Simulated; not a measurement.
The following input was run with an electronic-structure code.

```yaml
crystal:
  lattice:
    - [3.4483038316, 1.9908791454, 2.8359117628]
    - [-3.4483038316, 1.9908791454, 2.8359117628]
    - [0.0, -3.9817582908, 2.8359117628]
  atoms:
    - { symbol: Ag, position: [0.5335503376, 0.8801222916, 0.0223807831] }
    - { symbol: Ag, position: [0.0223807831, 0.5335503376, 0.8801222916] }
    - { symbol: Ag, position: [0.8801222916, 0.0223807831, 0.5335503376] }
    - { symbol: S, position: [0.0367397715, 0.0367397715, 0.0367397715] }
    - { symbol: I, position: [0.4961068163, 0.4961068163, 0.4961068163] }
basis:
  ecutwfc: 420
kpoints:
  mp_grid: { grid: [6, 6, 6] }
hamiltonian:
  xc: pbe
scf:
  occupations: { method: gaussian, width: 0.02 }
output:
  forces: true
  stress: true
  eigenvalues: true
  write_density: true
  write_potential: true
  elf: true
  volumetric_format: npy
relax:
  adjacent_minimum: "off"
  f_tol: 0.01
  max_steps: 30
  cell: { stress_tol: 0.1, fix: [volume] }
```

Launched with
```bash
dft run input.yaml --threads 1 --pin off --max-ram 2560MiB --backend cpu --events-out ev --progress --plain --runs-dir out
```

All numbers below come from DFT PBE, scalar-relativistic, plane waves, PAW.

From the run's log, abridged (iterations and final results):

```
SCF iter   1: F=—  HF=-31187.064297 eV  |F-HF|=—  |Δ(HF+E_count)|=         —  Δρ=1.36e-3  dr2=2.57e-3  ethr=1.77e-3  ⟨swp⟩=7.7  Hψ=7900  notcnv=0
SCF iter   2: F=—  HF=-31187.064616 eV  |F-HF|=—  |Δ(HF+E_count)|=   3.19e-4  Δρ=7.19e-4  dr2=6.31e-4  ethr=3.22e-6  ⟨swp⟩=2.2  Hψ=3529  notcnv=0  defer=88
SCF iter   3: F=—  HF=-31187.064712 eV  |F-HF|=—  |Δ(HF+E_count)|=   9.61e-5  Δρ=1.68e-4  dr2=3.90e-5  ethr=7.89e-7  ⟨swp⟩=2.0  Hψ=2709  notcnv=0  defer=88
SCF iter   4: F=—  HF=-31187.064678 eV  |F-HF|=—  |Δ(HF+E_count)|=   3.48e-5  Δρ=6.31e-5  dr2=5.64e-6  ethr=4.88e-8  ⟨swp⟩=2.0  Hψ=2696  notcnv=0  defer=88
SCF iter   5: F=—  HF=-31187.064678 eV  |F-HF|=—  |Δ(HF+E_count)|=   4.21e-7  Δρ=3.08e-5  dr2=1.01e-6  ethr=7.05e-9  ⟨swp⟩=2.3  Hψ=3116  notcnv=0  defer=88
SCF iter   6: F=—  HF=-31187.064678 eV  |F-HF|=—  |Δ(HF+E_count)|=   3.74e-7  Δρ=9.46e-6  dr2=1.34e-7  ethr=1.26e-9  ⟨swp⟩=2.0  Hψ=2912  notcnv=0  defer=88
SCF iter   7: F=-31187.064679 eV  HF=-31187.064679 eV  |F-HF|=1.61e-8  |Δ(HF+E_count)|=   1.13e-7  Δρ=2.91e-6  dr2=1.36e-8  ethr=1.25e-10  ⟨swp⟩=13.8  Hψ=12493  notcnv=0
SCF 1 converged in 7 iterations: F = -31187.064679 eV  dr2 = 1.36e-8
relax step   1: F+E_penalty+E_count = -31187.06467854 eV  Δ(F+E_penalty+E_count) = +0.000e0 eV  max|allowed force component| = 1.139e-1 eV/Å  Δτ_max = 0.0000 Å  P = +1.635 GPa  Ω = 116.814 Å³  fix = [volume]  reactions: volume +1.635 GPa (7 SCF iters, dr2 threshold 1.00e-7 eV, accepted)
Basis set: ecut = 420 eV, 2301 PW (Γ), exchange–correlation on 72×72×72 points (8 copies of the dense FFT grid, shifted against one another)
Initial density: handed on by an earlier stage of this run
Initial wavefunctions: those handed on with the density
SCF iter   1: F=—  HF=-31187.068746 eV  |F-HF|=—  |Δ(HF+E_count)|=         —  Δρ=1.62e-3  dr2=3.79e-3  ethr=4.49e-6  ⟨swp⟩=3.3  Hψ=8948  notcnv=0
SCF iter   2: F=—  HF=-31187.067709 eV  |F-HF|=—  |Δ(HF+E_count)|=   1.04e-3  Δρ=6.42e-4  dr2=6.32e-4  ethr=4.49e-6  ⟨swp⟩=2.0  Hψ=3201  notcnv=0
SCF iter   3: F=—  HF=-31187.067536 eV  |F-HF|=—  |Δ(HF+E_count)|=   1.73e-4  Δρ=1.84e-4  dr2=2.60e-5  ethr=7.90e-7  ⟨swp⟩=2.0  Hψ=3051  notcnv=0
SCF iter   4: F=—  HF=-31187.067454 eV  |F-HF|=—  |Δ(HF+E_count)|=   8.22e-5  Δρ=3.53e-5  dr2=1.19e-6  ethr=3.25e-8  ⟨swp⟩=2.0  Hψ=3037  notcnv=0
SCF iter   5: F=-31187.067454 eV  HF=-31187.067454 eV  |F-HF|=8.16e-9  |Δ(HF+E_count)|=   1.16e-9  Δρ=1.22e-5  dr2=1.74e-7  ethr=6.25e-10  ⟨swp⟩=10.9  Hψ=13247  notcnv=0
SCF 2 converged in 5 iterations: F = -31187.067454 eV  dr2 = 1.74e-7
relax step   2: F+E_penalty+E_count = -31187.06745359 eV  Δ(F+E_penalty+E_count) = -2.775e-3 eV  max|allowed force component| = 2.131e-2 eV/Å  Δτ_max = 0.0323 Å  P = +1.417 GPa  Ω = 116.814 Å³  energy of the carried Pulay correction = -5.182e-18 eV  fix = [volume]  reactions: volume +1.417 GPa (5 SCF iters, dr2 threshold 5.00e-7 eV, accepted)
SCF iter   1: F=—  HF=-31187.067789 eV  |F-HF|=—  |Δ(HF+E_count)|=         —  Δρ=3.44e-4  dr2=1.87e-4  ethr=2.11e-7  ⟨swp⟩=3.0  Hψ=8733  notcnv=0
SCF iter   2: F=—  HF=-31187.067754 eV  |F-HF|=—  |Δ(HF+E_count)|=   3.50e-5  Δρ=1.60e-4  dr2=3.98e-5  ethr=2.11e-7  ⟨swp⟩=2.0  Hψ=2967  notcnv=0
SCF iter   3: F=—  HF=-31187.067659 eV  |F-HF|=—  |Δ(HF+E_count)|=   9.48e-5  Δρ=3.76e-5  dr2=1.78e-6  ethr=4.98e-8  ⟨swp⟩=2.0  Hψ=2960  notcnv=0
SCF iter   4: F=—  HF=-31187.067651 eV  |F-HF|=—  |Δ(HF+E_count)|=   7.89e-6  Δρ=8.69e-6  dr2=9.80e-8  ethr=2.23e-9  ⟨swp⟩=2.0  Hψ=2801  notcnv=0
SCF iter   5: F=-31187.067652 eV  HF=-31187.067651 eV  |F-HF|=2.79e-9  |Δ(HF+E_count)|=   1.82e-8  Δρ=3.31e-6  dr2=1.40e-8  ethr=3.55e-11  ⟨swp⟩=9.0  Hψ=11305  notcnv=0
SCF 3 converged in 5 iterations: F = -31187.067652 eV  dr2 = 1.40e-8
relax step   3: F+E_penalty+E_count = -31187.06765150 eV  Δ(F+E_penalty+E_count) = -1.979e-4 eV  max|allowed force component| = 9.270e-3 eV/Å  Δτ_max = 0.0071 Å  P = +1.370 GPa  Ω = 116.814 Å³  energy of the carried Pulay correction = -1.554e-17 eV  fix = [volume]  reactions: volume +1.370 GPa (5 SCF iters, dr2 threshold 2.84e-8 eV, accepted)
Initial wavefunctions: pseudopotential atomic-orbital guess (no wavefunctions were taken with the density)
SCF iter   1: F=—  HF=-31187.067452 eV  |F-HF|=—  |Δ(HF+E_count)|=         —  Δρ=1.26e-4  dr2=4.20e-7  ethr=1.02e-7  ⟨swp⟩=3.7  Hψ=12492  notcnv=0
SCF iter   2: F=—  HF=-31187.067575 eV  |F-HF|=—  |Δ(HF+E_count)|=   1.23e-4  Δρ=6.37e-5  dr2=1.10e-7  ethr=5.25e-10  ⟨swp⟩=2.0  Hψ=2825  notcnv=0
SCF iter   3: F=—  HF=-31187.067646 eV  |F-HF|=—  |Δ(HF+E_count)|=   7.01e-5  Δρ=2.08e-6  dr2=4.15e-9  ethr=1.37e-10  ⟨swp⟩=2.0  Hψ=2823  notcnv=0
SCF iter   4: F=—  HF=-31187.067646 eV  |F-HF|=—  |Δ(HF+E_count)|=   1.63e-8  Δρ=6.22e-7  dr2=6.75e-10  ethr=5.19e-12  ⟨swp⟩=2.0  Hψ=2654  notcnv=0
SCF iter   5: F=-31187.067646 eV  HF=-31187.067646 eV  |F-HF|=2.91e-11  |Δ(HF+E_count)|=  8.95e-10  Δρ=2.53e-7  dr2=1.25e-10  ethr=1.00e-12  ⟨swp⟩=7.5  Hψ=9399  notcnv=0
SCF 4 converged in 5 iterations: F = -31187.067646 eV  dr2 = 1.25e-10
SCF converged after 5 iterations
Free energy (F): -31187.067646 eV
Harris-Foulkes:  -31187.067646 eV  (|F-HF|=2.91e-11)
Internal energy: -31187.067646 eV  (E = F + TS)
E sigma→0 (E₀):  -31187.067646 eV
Fermi energy:    10.314871 eV
--- Per-component energies (eV) ---
  E_band       = -1339.634105
  E_kinetic    = 1878.607463
  E_local      = -10729.345656  (includes V_loc(G=0)·N_el)
  E_nonlocal   = 183.073132
  E_hartree    = 4953.798984
  E_xc         = -776.902873
  E_vxc        = -916.804962  (∫ρ·V_xc dr)
  E_paw        = -17127.150130  (= ΣΔE_a)
  E_vpaw       = -1662.762988  (= ΣTr[D̂ρ^β])
  E_aug_tail   = 0.000943  (compensation charges beyond the density's cutoff)
  E_ewald      = -9569.149509
  E_smearing   =  0.000000  (= −TS)
--- Forces (eV/Å), atoms counted from 1 ---
  atom   1  Ag     0.00006177     0.00146137    -0.00593313
  atom   2  Ag    -0.00129647    -0.00067720    -0.00593313
  atom   3  Ag     0.00123470    -0.00078418    -0.00593313
  atom   4  S      0.00000000     0.00000000     0.00927551
  atom   5  I      0.00000000     0.00000000     0.00852407
--- Stress (GPa, compression-positive) ---
        1.373578       0.000000       0.000000
        0.000000       1.373578       0.000000
        0.000000       0.000000       1.361579
  P = ⅓ Tr σ = 1.3696 GPa (13.696 kbar)
--- Band table (eV; the first three rows and the last of 40) ---
  k-point 0: bands = ["-80.6702", "-80.6661", "-80.6661", "-44.2124", "-44.1974", "-44.1974", "-44.1704", "-44.1704", "-44.1647", "-44.1586", "-44.1586", "-44.1515", "-34.6352", "-34.6352", "-34.6282", "-34.6282", "-34.6269", "-2.8272", "-2.1258", "5.5977", "5.5977", "5.6011", "6.1099", "6.1273", "6.1273", "6.4381", "6.4999", "6.4999", "6.8883", "6.8883", "6.9924", "7.3113", "7.3113", "7.4449", "7.7896", "7.7896", "7.9426", "9.5585", "9.7071", "9.7071", "10.6043", "12.4771", "12.4771", "16.9507", "17.4124", "17.4124", "17.9805", "17.9805"]
  k-point 1: bands = ["-80.6701", "-80.6665", "-80.6659", "-44.2129", "-44.1993", "-44.1941", "-44.1728", "-44.1692", "-44.1652", "-44.1584", "-44.1581", "-44.1513", "-34.6352", "-34.6352", "-34.6282", "-34.6282", "-34.6269", "-2.7618", "-2.1426", "5.2935", "5.5443", "5.8117", "5.9800", "6.0426", "6.1872", "6.3516", "6.4270", "6.5639", "6.7652", "6.9314", "7.0526", "7.2614", "7.3478", "7.3998", "7.7556", "7.9208", "8.1356", "9.2122", "9.5512", "9.7204", "11.3004", "12.5796", "13.0595", "16.2020", "16.7676", "17.1375", "17.5491", "18.0437"]
  k-point 2: bands = ["-80.6698", "-80.6669", "-80.6658", "-44.2140", "-44.2000", "-44.1902", "-44.1758", "-44.1686", "-44.1662", "-44.1581", "-44.1574", "-44.1511", "-34.6352", "-34.6352", "-34.6282", "-34.6282", "-34.6269", "-2.5979", "-2.2075", "5.0093", "5.4324", "5.6774", "5.8219", "5.9099", "6.1190", "6.2979", "6.5611", "6.6758", "6.7355", "6.9649", "7.0387", "7.2263", "7.3384", "7.4088", "7.6917", "8.1471", "8.4858", "8.9157", "9.2935", "9.6467", "12.4511", "12.9517", "13.9855", "14.9849", "16.3135", "16.5341", "17.1786", "17.3769"]
  k-point 39: bands = ["-80.6682", "-80.6671", "-80.6671", "-44.2203", "-44.1870", "-44.1865", "-44.1865", "-44.1705", "-44.1705", "-44.1545", "-44.1545", "-44.1513", "-34.6352", "-34.6352", "-34.6282", "-34.6282", "-34.6269", "-2.1996", "-2.1424", "4.7539", "4.8898", "4.8898", "6.1670", "6.1670", "6.3281", "6.6409", "6.6409", "6.7193", "6.8955", "6.8955", "7.0301", "7.1102", "7.1102", "7.2359", "7.4053", "7.4053", "7.6151", "8.6651", "8.7736", "8.7736", "13.9493", "14.6543", "14.6543", "16.7860", "16.7860", "16.8101", "17.5468", "20.0779"]
--- Relaxed structure (3 steps of the walk, 3 accepted, 1 SCFs on fresh bases) ---
  F+E_penalty+E_count = -31187.06764560 eV   max|allowed force component| = 9.275e-3 eV/Å   (the final SCF, on the basis selected at the relaxed cell)
  cell:  # Å, volume = 116.8139 Å³
    - [3.45674645, 1.99575349, 2.82207603]
    - [-3.45674645, 1.99575349, 2.82207603]
    - [0.0, -3.99150699, 2.82207603]
  atoms:
    - { symbol: Ag, position: [0.53545068, 0.88012085, 0.02111461] }
    - { symbol: Ag, position: [0.02111461, 0.53545068, 0.88012085] }
    - { symbol: Ag, position: [0.88012085, 0.02111461, 0.53545068] }
    - { symbol: S, position: [0.04036452, 0.04036452, 0.04036452] }
    - { symbol: I, position: [0.49184931, 0.49184931, 0.49184931] }
```

The relaxation met its thresholds.

It took 86 s on 1 thread of Arm Neoverse V2 (shared host), peak memory 0.46 GiB.